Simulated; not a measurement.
**Ru: energy and pressure over a range of volumes**

How stiff is Ru, and at what volume does the pressure vanish? The cell is scaled evenly, atoms carried along, and solved with LAPW, PAW and all-electron datasets made for the crystal.

Method: DFT r²SCAN, scalar-relativistic.

**1. Starting point**

It takes space group P6_3/mmc (No. 194, hexagonal). Conventional cell: a = 2.708 Å, b = 2.708 Å, c = 4.268 Å, α = 90.00°, β = 90.00°, γ = 120.00°. Ru (site symmetry -6m2) is surrounded by 12 Ru at 2.65 to 2.71 Å.

As a file:

```cif
data_structure
_symmetry_space_group_name_H-M 'P 1'
_symmetry_Int_Tables_number 1
_cell_length_a 2.7078
_cell_length_b 2.7078
_cell_length_c 4.2681
_cell_angle_alpha 90.000
_cell_angle_beta 90.000
_cell_angle_gamma 120.000
_cell_volume 27.10
loop_
_atom_site_label
_atom_site_type_symbol
_atom_site_fract_x
_atom_site_fract_y
_atom_site_fract_z
_atom_site_occupancy
Ru1 Ru 0.33333 0.66667 0.25000 1
Ru2 Ru 0.66667 0.33333 0.75000 1
```

Structure from a Materials Project entry, not relaxed further.

Atoms are numbered in the order of the input: Ru1, Ru2.

**2. Volume × 0.95, LAPW**

input.yaml reads:

```yaml
crystal:
  lattice:
    - [2.6619221135, 0.0, 0.0]
    - [-1.3309610568, 2.3052921732, 0.0]
    - [0.0, 0.0, 4.195747094]
  atoms:
    - { symbol: Ru, position: [0.3333333333, 0.6666666667, 0.25] }
    - { symbol: Ru, position: [0.6666666667, 0.3333333333, 0.75] }
kpoints:
  mp_grid: { grid: [14, 14, 8] }
scf:
  occupations: { method: fermi_dirac, width: 0.05 }
hamiltonian:
  xc: r2scan
  pseudopotentials: { kind: all_electron, lapw: { basis_error: 0.001 } }
output:
  forces: true
  stress: true
  eigenvalues: true
```

Standard output (excerpt; [...] marks lines left out):

```text
LAPW: plane waves up to 8.764 Å⁻¹, error target 1.0e-3 eV per atom; small_component_spin mean_spin; Ru in spheres of 1.300 Å, 32 of its electrons in bands, Dirac shells []
[...]
Pseudopotentials: kind: all_electron
Pseudopotential: Ru, LAPW, valence charge 32, Koelling and Harmon's equation, gaussian nucleus
Functional definition: r2SCAN
[...]
Crystal: 2 atoms, lattice volume = 25.747 Å³
Basis set: ecut = 292.6099423196848 eV, 299 PW (Γ), exchange–correlation at level 3
Bands: 39, of which v1, the nominal top of the filled ones, is band 32 counted from 1 (31 counted from 0)
Symmetry: 24 space group operations
Space group: P63/mmc (ITA 194), of the structure as read, at distance tolerance 3.0e-5 Å
k-points: 120 of 1568
[...]
SCF iter   1: F=—  HF=-246626.691594 eV  |F-HF|=—  |Δ(HF+E_count)|=         —  Δρ=4.63e-2  dr2=2.65e-1  dr2_τ=1.14e0  ethr=4.12e-4  ⟨swp⟩=2.6  Hψ=28943  notcnv=0
[...]
the basis was enlarged: its passes take 3.5 MiB over the memory plan, 1 of 1 planned eigensolver slots
[...]
SCF iter   8: F=-246625.843447 eV  HF=-246625.843447 eV  |F-HF|=2.26e-8  |Δ(HF+E_count)|=   2.21e-7  Δρ=1.82e-5  dr2=6.63e-8  dr2_τ=2.48e-9  ethr=1.07e-9  ⟨swp⟩=3.0  Hψ=13935  notcnv=0
[...]
SCF converged after 8 iterations
Free energy (F): -246625.843447 eV
[...]
E sigma→0 (E₀):  -246625.836049 eV
Entropy (-TS):   -0.014796 eV (-7.398 meV/atom)
Fermi energy:    27.316934 eV
[...]
--- Forces (eV/Å), atoms counted from 1 ---
  atom   1  Ru     0.00000000    -0.00000000     0.00000000
  atom   2  Ru    -0.00000000     0.00000000    -0.00000000
[...]
--- Stress (GPa, compression-positive) ---
       17.708347       0.000000      -0.000000
        0.000000      17.708347      -0.000000
       -0.000000      -0.000000      18.585854
  P = ⅓ Tr σ = 18.0008 GPa (180.008 kbar)
--- Band table (eV; the first three rows and the last of 120) ---
[...]
```

Wall time 71 s (1 thread, shared host).

Read from it: pressure 18.00 GPa; no gap.

**3. Volume × 0.95, PAW**

Changes to input.yaml since step 2:

```diff
@@ -14,3 +14,3 @@
   xc: r2scan
-  pseudopotentials: { kind: all_electron, lapw: { basis_error: 0.001 } }
+  pseudopotentials: { kind: paw }
 output:
@@ -19 +19,2 @@
   eigenvalues: true
+  efg: { contact_densities: true }
```

Standard output (excerpt; [...] marks lines left out):

```text
Ru: output.efg is read without spin–orbit coupling, which moves field gradients at and beside such atoms by some per cent and up to a factor of two; PAW files take it under magnetization.noncollinear and magnetization.spin_orbit
[...]
Pseudopotentials: kind: paw
Pseudopotential: Ru, paw, valence charge 16, recommended cutoff 500 eV (meta_gga)
[... 1 set-up line as earlier in the session ...]
[...]
Crystal: 2 atoms, lattice volume = 25.747 Å³
Basis set: ecut = 500 eV, 627 PW (Γ), exchange–correlation on 80×80×128 points (64 copies of the dense FFT grid, shifted against one another)
Bands: 20, of which v1, the nominal top of the filled ones, is band 16 counted from 1 (15 counted from 0)
[... 2 set-up lines as earlier in the session ...]
k-points: 120 of 1568
[...]
  atom   2  Ru    -0.00000000     0.00000000     0.00000000
[...]
--- Stress (GPa, compression-positive) ---
       17.609438       0.000000       0.000000
        0.000000      17.609438      -0.000000
        0.000000      -0.000000      18.495667
  P = ⅓ Tr σ = 17.9048 GPa (179.048 kbar)
--- PAW observables at the nuclei: V_zz in 10²¹ V/m², potentials from the cell's mean, atoms counted from 1 ---
  atom   1  Ru V_zz =    -1.110854   η = 0.0000   by run symmetry: allowed
            electrostatic potential = -6806.743135 V   contact ρ = 719005.213793 e/Å³
  atom   2  Ru V_zz =    -1.110854   η = 0.0000   by run symmetry: allowed
            electrostatic potential = -6806.743135 V   contact ρ = 719005.213793 e/Å³
--- Band table (eV; the first three rows and the last of 120) ---
  k-point 0: bands = ["-50.4997", "-50.2175", "-20.3503", "-19.1590", "-19.1590", "-18.9409", "-18.9409", "-18.8823", "16.3289", "18.0387", "22.0337", "22.0337", "22.2783", "22.8087", "22.8087", "23.3472", "23.3472", "26.2916", "26.2916", "26.4473"]
[...]
```

It took 13 s on 1 thread, shared host.

Read from it: pressure 17.90 GPa; no gap; Vzz Ru1 -1.11 (η = 0.00) (10²¹ V/m²).

**4. Volume × 0.95, crystal datasets**

Changes to input.yaml since step 3:

```diff
@@ -14,3 +14,3 @@
   xc: r2scan
-  pseudopotentials: { kind: paw }
+  pseudopotentials: { kind: all_electron, datasets: crystal }
 output:
```

Standard output (excerpt; [...] marks lines left out):

```text
[...]
band count auto-derived: 21 (N_el = 32.0; filled up to band 16; 20 by the electrons, moments and atoms)
Ru: output.efg is read without spin–orbit coupling, which moves field gradients at and beside such atoms by some per cent and up to a factor of two; PAW files take it under magnetization.noncollinear and magnetization.spin_orbit
[...]
[... 1 set-up line as earlier in the session ...]
Pseudopotential: Ru, paw, valence charge 16, recommended cutoff 320 eV (normal), Koelling and Harmon's equation, gaussian nucleus
[... 1 set-up line as earlier in the session ...]
[...]
Crystal: 2 atoms, lattice volume = 25.747 Å³
Basis set: ecut = 320 eV, 313 PW (Γ), exchange–correlation on 72×72×108 points (27 copies of the dense FFT grid, shifted against one another)
Bands: 21, of which v1, the nominal top of the filled ones, is band 16 counted from 1 (15 counted from 0)
[... 1 set-up line as earlier in the session ...]
[...]
  atom   1  Ru     0.00000000    -0.00000000    -0.00000000
  atom   2  Ru    -0.00000000     0.00000000     0.00000000
[...]
--- Stress (GPa, compression-positive) ---
       17.685348       0.000000       0.000000
        0.000000      17.685348      -0.000000
        0.000000      -0.000000      18.565231
  P = ⅓ Tr σ = 17.9786 GPa (179.786 kbar)
--- PAW observables at the nuclei: V_zz in 10²¹ V/m², potentials from the cell's mean, atoms counted from 1 ---
  atom   1  Ru V_zz =    -1.218719   η = 0.0000   by run symmetry: allowed
            electrostatic potential = -6807.522039 V   contact ρ = 718385.257127 e/Å³
  atom   2  Ru V_zz =    -1.218719   η = 0.0000   by run symmetry: allowed
            electrostatic potential = -6807.522039 V   contact ρ = 718385.257127 e/Å³
--- Band table (eV; the first three rows and the last of 120) ---
  k-point 0: bands = ["-48.1421", "-47.8598", "-17.9914", "-16.8011", "-16.8011", "-16.5829", "-16.5829", "-16.5236", "18.6891", "20.3997", "24.3947", "24.3947", "24.6395", "25.1691", "25.1691", "25.7073", "25.7073", "28.6491", "28.6491"]
[...]
```

Run time: 44 s. Hardware: 1 thread, shared host.

Read from it: pressure 17.98 GPa; no gap; Vzz Ru1 -1.22 (η = 0.00) (10²¹ V/m²).

**5. Volume × 0.975, LAPW**

input.yaml reads:

```yaml
crystal:
  lattice:
    - [2.6850704242, 0.0, 0.0]
    - [-1.3425352121, 2.3253391983, 0.0]
    - [0.0, 0.0, 4.2322336827]
  atoms:
    - { symbol: Ru, position: [0.3333333333, 0.6666666667, 0.25] }
    - { symbol: Ru, position: [0.6666666667, 0.3333333333, 0.75] }
kpoints:
  mp_grid: { grid: [14, 14, 8] }
scf:
  occupations: { method: fermi_dirac, width: 0.05 }
hamiltonian:
  xc: r2scan
  pseudopotentials: { kind: all_electron, lapw: { basis_error: 0.001 } }
output:
  forces: true
  stress: true
  eigenvalues: true
```

Standard output (excerpt; [...] marks lines left out):

```text
LAPW: plane waves up to 8.683 Å⁻¹, error target 1.0e-3 eV per atom; small_component_spin mean_spin; Ru in spheres of 1.312 Å, 32 of its electrons in bands, Dirac shells []
[...]
[... 3 set-up lines as earlier in the session ...]
[...]
Crystal: 2 atoms, lattice volume = 26.425 Å³
Basis set: ecut = 287.22936827181917 eV, 299 PW (Γ), exchange–correlation at level 3
Bands: 39, of which v1, the nominal top of the filled ones, is band 32 counted from 1 (31 counted from 0)
[... 2 set-up lines as earlier in the session ...]
k-points: 120 of 1568
[...]
SCF iter   1: F=—  HF=-246626.774664 eV  |F-HF|=—  |Δ(HF+E_count)|=         —  Δρ=4.56e-2  dr2=2.68e-1  dr2_τ=1.24e0  ethr=4.16e-4  ⟨swp⟩=2.5  Hψ=28915  notcnv=0
[...]
the basis was enlarged: its passes take 3.5 MiB over the memory plan, 1 of 1 planned eigensolver slots
[...]
SCF iter   8: F=-246625.897191 eV  HF=-246625.897191 eV  |F-HF|=3.08e-8  |Δ(HF+E_count)|=   2.63e-7  Δρ=1.95e-5  dr2=8.14e-8  dr2_τ=4.03e-9  ethr=1.20e-9  ⟨swp⟩=3.0  Hψ=13944  notcnv=0
[...]
SCF converged after 8 iterations
Free energy (F): -246625.897191 eV
[...]
E sigma→0 (E₀):  -246625.889536 eV
Entropy (-TS):   -0.015311 eV (-7.655 meV/atom)
Fermi energy:    26.476892 eV
[...]
--- Forces (eV/Å), atoms counted from 1 ---
  atom   1  Ru     0.00000000    -0.00000000     0.00000000
  atom   2  Ru     0.00000000     0.00000000     0.00000000
[...]
--- Stress (GPa, compression-positive) ---
        7.598929       0.000000       0.000000
        0.000000       7.598929       0.000000
        0.000000       0.000000       7.790022
  P = ⅓ Tr σ = 7.6626 GPa (76.626 kbar)
--- Band table (eV; the first three rows and the last of 120) ---
[...]
```

Wall time 74 s (1 thread, shared host).

Result: pressure 7.66 GPa; no gap.

**6. Volume × 0.975, PAW**

Changes to input.yaml since step 5:

```diff
@@ -14,3 +14,3 @@
   xc: r2scan
-  pseudopotentials: { kind: all_electron, lapw: { basis_error: 0.001 } }
+  pseudopotentials: { kind: paw }
 output:
@@ -19 +19,2 @@
   eigenvalues: true
+  efg: { contact_densities: true }
```

Standard output (excerpt; [...] marks lines left out):

```text
Ru: output.efg is read without spin–orbit coupling, which moves field gradients at and beside such atoms by some per cent and up to a factor of two; PAW files take it under magnetization.noncollinear and magnetization.spin_orbit
[...]
[... 3 set-up lines as earlier in the session ...]
[...]
Crystal: 2 atoms, lattice volume = 26.425 Å³
Basis set: ecut = 500 eV, 687 PW (Γ), exchange–correlation on 80×80×128 points (64 copies of the dense FFT grid, shifted against one another)
Bands: 20, of which v1, the nominal top of the filled ones, is band 16 counted from 1 (15 counted from 0)
[... 2 set-up lines as earlier in the session ...]
k-points: 120 of 1568
[...]
  atom   2  Ru     0.00000000     0.00000000     0.00000000
[...]
--- Stress (GPa, compression-positive) ---
        7.506644       0.000000       0.000000
        0.000000       7.506644       0.000000
        0.000000       0.000000       7.702393
  P = ⅓ Tr σ = 7.5719 GPa (75.719 kbar)
--- PAW observables at the nuclei: V_zz in 10²¹ V/m², potentials from the cell's mean, atoms counted from 1 ---
  atom   1  Ru V_zz =    -1.048933   η = 0.0000   by run symmetry: allowed
            electrostatic potential = -6805.871243 V   contact ρ = 719002.976083 e/Å³
  atom   2  Ru V_zz =    -1.048933   η = 0.0000   by run symmetry: allowed
            electrostatic potential = -6805.871243 V   contact ρ = 719002.976083 e/Å³
--- Band table (eV; the first three rows and the last of 120) ---
  k-point 0: bands = ["-51.2164", "-50.9625", "-21.0122", "-19.9161", "-19.9161", "-19.7143", "-19.7143", "-19.6612", "15.7008", "17.4809", "21.3693", "21.3693", "21.6018", "22.1117", "22.1117", "22.6287", "22.6287", "25.4634", "25.4634", "25.6233"]
[...]
```

It took 14 s on 1 thread, shared host.

This run gives: pressure 7.57 GPa; no gap; Vzz Ru1 -1.05 (η = 0.00) (10²¹ V/m²).

[end of part 1 of 2]
